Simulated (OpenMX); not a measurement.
# Cu (Fm-3m) in OpenMX: settings compared, part 2 of 2

OpenMX 3.8.5.

## Step 4: Single point, LDA, 11.81 Å³/atom

File Cu.dat:

```
System.CurrrentDirectory             ./
System.Name                          Cu
DATA.PATH                            ./DFT_DATA13
level.of.stdout                      1
level.of.fileout                     0
Species.Number                       1
<Definition.of.Atomic.Species
  Cu  Cu6.0H-s3p2d2          Cu_CA13H
Definition.of.Atomic.Species>

Atoms.Number                         1
Atoms.SpeciesAndCoordinates.Unit     FRAC
<Atoms.SpeciesAndCoordinates
    1  Cu    0.0000000000    0.0000000000    0.0000000000   9.500  9.500
Atoms.SpeciesAndCoordinates>

Atoms.UnitVectors.Unit               Ang
<Atoms.UnitVectors
     0.0000000000    1.8075000000    1.8075000000
     1.8075000000    0.0000000000    1.8075000000
     1.8075000000    1.8075000000    0.0000000000
Atoms.UnitVectors>

scf.XcType                           LDA
scf.SpinPolarization                 off
scf.ElectronicTemperature            580.226
scf.energycutoff                     500.0
scf.maxIter                          100
scf.EigenvalueSolver                 band
scf.Kgrid                            13 13 13
scf.Mixing.Type                      rmm-diisk
scf.Init.Mixing.Weight               0.05
scf.Min.Mixing.Weight                0.001
scf.Max.Mixing.Weight                0.3
scf.Mixing.History                   25
scf.Mixing.StartPulay                8
scf.criterion                        1.0e-8
MD.Type                              nomd
```

Potentials or basis: OpenMX 2013 LDA set, Cu6.0H-s3p2d2, fixed grid of 28 × 28 × 28 points.

On the command line:

```console
$ openmx Cu.dat -nt 1 > Cu.std
```

Hardware: 1 thread of Intel Xeon Platinum 8488C (Sapphire Rapids), shared host.

It converged, with:

* Free energy: -5377.4024 eV
* Band gap on the k mesh: none (metal or under the smearing width)

Caveat: the basis of atomic orbitals isn't converged, which shifts pressures, moduli and gaps.

## Step 5: Single point, LDA, 11.57 Å³/atom (volume scaled by 0.98)

Cu.dat: that of step 4 with these lines changed.

```diff
@@ -18,5 +18,5 @@
 <Atoms.UnitVectors
-     0.0000000000    1.8075000000    1.8075000000
-     1.8075000000    0.0000000000    1.8075000000
-     1.8075000000    1.8075000000    0.0000000000
+     0.0000000000    1.7953687620    1.7953687620
+     1.7953687620    0.0000000000    1.7953687620
+     1.7953687620    1.7953687620    0.0000000000
 Atoms.UnitVectors>
@@ -26,3 +26,2 @@
 scf.ElectronicTemperature            580.226
-scf.energycutoff                     500.0
 scf.maxIter                          100
@@ -38 +37,3 @@
 MD.Type                              nomd
+scf.Ngrid                            28 28 28
+scf.energycutoff                     500.0
```

On the command line:

```console
$ openmx Cu.dat -nt 1 > Cu.std
```

Hardware: 1 thread of Intel Xeon Platinum 8488C (Sapphire Rapids), shared host.

Results (log left out):

```yaml
Free_energy: -5377.4173 eV
Band_gap_on_the_k_mesh: none (metal or under the smearing width)
```

Caveat: the basis of atomic orbitals isn't converged, which shifts pressures, moduli and gaps.

## Step 6: Single point, LDA, 12.05 Å³/atom (volume scaled by 1.02)

Cu.dat: that of step 5 with these lines changed.

```diff
@@ -18,5 +18,5 @@
 <Atoms.UnitVectors
-     0.0000000000    1.7953687620    1.7953687620
-     1.7953687620    0.0000000000    1.7953687620
-     1.7953687620    1.7953687620    0.0000000000
+     0.0000000000    1.8194705475    1.8194705475
+     1.8194705475    0.0000000000    1.8194705475
+     1.8194705475    1.8194705475    0.0000000000
 Atoms.UnitVectors>
```

Potentials or basis: OpenMX 2013 LDA set, Cu6.0H-s3p2d2, fixed grid of 28 × 28 × 28 points.

On the command line:

```console
$ openmx Cu.dat -nt 1 > Cu.std
```

Hardware: 1 thread of Intel Xeon Platinum 8488C (Sapphire Rapids), shared host.

It converged, with:

```
Free energy            : -5377.3844 eV
Band gap on the k mesh : none (metal or under the smearing width)
```

Caveat: the basis of atomic orbitals isn't converged, which shifts pressures, moduli and gaps.

## Step 7: Single point, LDA, 11.34 Å³/atom (volume scaled by 0.96)

Cu.dat: that of step 6 with these lines changed.

```diff
@@ -18,5 +18,5 @@
 <Atoms.UnitVectors
-     0.0000000000    1.8194705475    1.8194705475
-     1.8194705475    0.0000000000    1.8194705475
-     1.8194705475    1.8194705475    0.0000000000
+     0.0000000000    1.7830713297    1.7830713297
+     1.7830713297    0.0000000000    1.7830713297
+     1.7830713297    1.7830713297    0.0000000000
 Atoms.UnitVectors>
```

On the command line:

```console
$ openmx Cu.dat -nt 1 > Cu.std
```

It converged, with:

| Quantity | Value |
| --- | --- |
| Free energy | -5377.4274 eV |
| Band gap on the k mesh | none (metal or under the smearing width) |

Caveat: the basis of atomic orbitals isn't converged, which shifts pressures, moduli and gaps.

## Step 8: Single point, LDA, 12.28 Å³/atom (volume scaled by 1.04)

Cu.dat: that of step 7 with these lines changed.

```diff
@@ -18,5 +18,5 @@
 <Atoms.UnitVectors
-     0.0000000000    1.7830713297    1.7830713297
-     1.7830713297    0.0000000000    1.7830713297
-     1.7830713297    1.7830713297    0.0000000000
+     0.0000000000    1.8312856224    1.8312856224
+     1.8312856224    0.0000000000    1.8312856224
+     1.8312856224    1.8312856224    0.0000000000
 Atoms.UnitVectors>
```

On the command line:

```console
$ openmx Cu.dat -nt 1 > Cu.std
```

Results (log left out):

```yaml
Free_energy: -5377.3630 eV
Band_gap_on_the_k_mesh: none (metal or under the smearing width)
```

Caveat: the basis of atomic orbitals isn't converged, which shifts pressures, moduli and gaps.

## Step 9: Single point, LDA, 11.10 Å³/atom (volume scaled by 0.94)

Cu.dat: that of step 8 with these lines changed.

```diff
@@ -18,5 +18,5 @@
 <Atoms.UnitVectors
-     0.0000000000    1.8312856224    1.8312856224
-     1.8312856224    0.0000000000    1.8312856224
-     1.8312856224    1.8312856224    0.0000000000
+     0.0000000000    1.7706018915    1.7706018915
+     1.7706018915    0.0000000000    1.7706018915
+     1.7706018915    1.7706018915    0.0000000000
 Atoms.UnitVectors>
```

Potentials or basis: OpenMX 2013 LDA set, Cu6.0H-s3p2d2, fixed grid of 28 × 28 × 28 points.

On the command line:

```console
$ openmx Cu.dat -nt 1 > Cu.std
```

It converged, with:

```
Free energy            : -5377.4326 eV
Band gap on the k mesh : none (metal or under the smearing width)
```

Caveat: the basis of atomic orbitals isn't converged, which shifts pressures, moduli and gaps.

## Step 10: Single point, LDA, 12.52 Å³/atom (volume scaled by 1.06)

Cu.dat: that of step 9 with these lines changed.

```diff
@@ -18,5 +18,5 @@
 <Atoms.UnitVectors
-     0.0000000000    1.7706018915    1.7706018915
-     1.7706018915    0.0000000000    1.7706018915
-     1.7706018915    1.7706018915    0.0000000000
+     0.0000000000    1.8429501765    1.8429501765
+     1.8429501765    0.0000000000    1.8429501765
+     1.8429501765    1.8429501765    0.0000000000
 Atoms.UnitVectors>
```

On the command line:

```console
$ openmx Cu.dat -nt 1 > Cu.std
```

Results (log left out):

```yaml
Free_energy: -5377.3383 eV
Band_gap_on_the_k_mesh: none (metal or under the smearing width)
```

Caveat: the basis of atomic orbitals isn't converged, which shifts pressures, moduli and gaps.

## Step 11: Equation of state, LDA

No new run: the results of the series are fitted here.

Results (log left out):

```
Equilibrium volume : 10.99 Å³/atom (rough: see the caveat)
Bulk modulus       : 187 GPa (rough)
```

Energy against volume, from the lowest point:
```csv
volume (Å³/atom),energy (meV/atom)
11.102,0.00
11.338,5.20
11.574,15.34
11.810,30.26
12.047,48.21
12.283,69.65
12.519,94.33
```

Caveat: the minimum lies near or beyond the end of the volumes run; volumes in these bases differ from converged ones by about 1 %, for some elements by several; the basis of atomic orbitals isn't converged, which shifts pressures, moduli and gaps.

## Step 12: Summary

| task | level | potentials or basis | k mesh | max SCF cycles | grid points, held for all volumes | pressure (GPa) |
| --- | --- | --- | --- | --- | --- | --- |
| band structure | PBE | OpenMX 2013 PBE set, Cu6.0H-s3p2d2f1, grid cutoff 500 Ry | 9 × 9 × 9 | 100 | - | 3.9 |
| band structure | LDA | OpenMX 2013 LDA set, Cu6.0H-s3p2d2, grid cutoff 500 Ry | 13 × 13 × 13 | 100 | - | -11.4 |
| equation of state | LDA | OpenMX 2013 LDA set, Cu6.0H-s3p2d2, fixed grid of 28 × 28 × 28 points | 13 × 13 × 13 | - | 28 × 28 × 28 | - |

Alike in all rows: no spin polarisation; cell as given; smearing fermi-dirac 0.05 eV.

Caveats: the basis of atomic orbitals isn't converged, which shifts pressures, moduli and gaps; the minimum lies near or beyond the end of the volumes run (some runs); volumes in these bases differ from converged ones by about 1 %, for some elements by several (some runs).

Absolute energies hang on the potentials; compare differences alone.
